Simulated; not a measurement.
## Relaxation of Au

Theory: DFT PBEsol, scalar-relativistic, plane waves, PAW. Run with 420 eV cutoff, 18×18×18 k-mesh, Gaussian smearing of 0.10 eV, no spin polarisation.

What was changed in Ag: Ag → Au on all its sites, cell and atoms relaxed.

Spin–orbit coupling is left out, which can shift energies with elements as heavy as these.

Command:

```bash
dft run input.yaml --threads 1 --pin off --max-ram 2560MiB --backend cpu --events-out ev --progress --plain --runs-dir out
```

Input:

```yaml
crystal:
  lattice:
    - [0.0, 2.0451957214, 2.0451957214]
    - [2.0451957214, 0.0, 2.0451957214]
    - [2.0451957214, 2.0451957214, 0.0]
  atoms:
    - { symbol: Au, position: [0.0, 0.0, 0.0] }
basis:
  ecutwfc: 420
kpoints:
  mp_grid: { grid: [18, 18, 18] }
hamiltonian:
  xc: pbesol
scf:
  occupations: { method: gaussian, width: 0.1 }
output:
  forces: true
  stress: true
  eigenvalues: true
relax:
  adjacent_minimum: "off"
  f_tol: 0.01
  max_steps: 60
  cell: { stress_tol: 0.1 }
```

F is the free energy. Steps run on the plane waves of an earlier cell, but the last one, and at times one on the way, on a freshly chosen basis, so a repeated geometry can differ a little in energy.

Steps:

```csv
step,F − F(1) (eV),largest force component (eV/Å),V (Å³/atom),P (GPa)
1,0.0000,0.000,17.109,-0.85
2,0.0005,0.000,16.868,1.67
3,-0.0002,0.000,17.027,-0.02
4,-0.0002,0.000,17.027,-0.02
```

Relaxed structure:

```
CELL_PARAMETERS angstrom
0.00000 2.04192 2.04192
2.04192 0.00000 2.04192
2.04192 2.04192 0.00000
ATOMIC_POSITIONS crystal
Au 0.00000 0.00000 0.00000
```

It takes space group Fm-3m (No. 225, cubic). Conventional cell: a = 4.084 Å, b = 4.084 Å, c = 4.084 Å, α = 90.00°, β = 90.00°, γ = 90.00°. Au (site symmetry m-3m) has 12 Au at 2.89 Å as nearest neighbours.

The run converged. Time: 10 s on 1 thread of Intel(R) Xeon(R) 6975P-C (Granite Rapids), on a shared host, peak memory 0.35 GiB.